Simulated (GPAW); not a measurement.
HfPbO3: relaxation of cell and atoms with PBEsol+D3

The system is HfPbO3.

```
Pb Hf O
1.0
     4.15548    0.00000    0.00000
     0.00000    4.15548    0.00000
     0.00000    0.00000    4.15548
Pb Hf O
1 1 3
Direct
  0.00000 0.00000 0.00000
  0.50000 0.50000 0.50000
  0.50000 0.50000 0.00000
  0.50000 0.00000 0.50000
  0.00000 0.50000 0.50000
```

The cell comes from a database or a generator and needn't be the stable form of this composition.

```yaml
Program: GPAW 26.7.0
Task: relaxation of cell and atoms
Functional: PBEsol
Dispersion: D3
Potentials_or_basis: PAW data sets generated in the run's folder for this functional
Cutoff: 800 eV
Basis: pw
k_mesh: 6 × 6 × 6
Occupations: fermi-dirac, width 0.05 eV
Spin: no spin polarisation
Maxiter: 150
Optimizer: BFGS
Fmax: 0.02 eV/Å
Max_steps: 60
Convergence: density=1e-05 forces=0.0001
```

| Item | Value |
| --- | --- |
| Relaxed volume | 13.90 Å³/atom |
| Relaxed cell | a = 4.112 Å, b = 4.112 Å, c = 4.112 Å, α = 90.00°, β = 90.00°, γ = 90.00° |
| Space group after relaxing (to 0.05 Å) | Pm-3m (No. 221) |
| Energy gained by relaxing | 6.9 meV/atom |
| Ionic steps | 3 |
| Pressure after relaxing | 0.2 GPa |
| Band gap on the k mesh | 2.35 eV, direct |
| Dispersion energy per atom | -0.141 eV |

The path:
```csv
step,energy change (eV),largest force (eV/Å),pressure (GPa),volume (Å³)
1,0.0000,0.0000,-5.15,71.76
2,-0.0083,0.0000,-4.53,71.47
3,-0.0344,0.0000,0.20,69.51
```

Final structure:
```
Pb Hf O
1.0
     4.11160    0.00000    0.00000
     0.00000    4.11160    0.00000
     0.00000    0.00000    4.11160
Pb Hf O
1 1 3
Direct
  0.00000 0.00000 0.00000
  0.50000 0.50000 0.50000
  0.50000 0.50000 0.00000
  0.50000 0.00000 0.50000
  0.00000 0.50000 0.50000
```

Levels at points of the mesh, in eV from the valence-band top:
```csv
k point,band 20,band 21,band 22,band 23,band 24,band 25
"(0.00, 0.00, 0.00)",-0.47,-0.47,-0.47,4.14,4.14,4.14
"(0.50, 0.00, 0.00)",-0.51,-0.51,0.00,2.35,4.19,5.25
"(0.50, 0.50, 0.00)",-1.54,-1.02,-0.05,4.35,4.50,4.50
"(0.50, 0.50, 0.50)",-0.08,-0.08,-0.08,5.82,5.82,5.82
```

Run time: 4.6 min on 1 thread of Intel(R) Xeon(R) Processor @ 2.50GHz (Skylake/Cascade Lake), on a shared host, peak memory 0.31 GiB.

Caveat: the real-space grid changes only in steps as the cell moves; spin-orbit coupling is left out, which as a rule narrows the gap of such compounds by several tenths of an eV. A k mesh can miss the band edges.
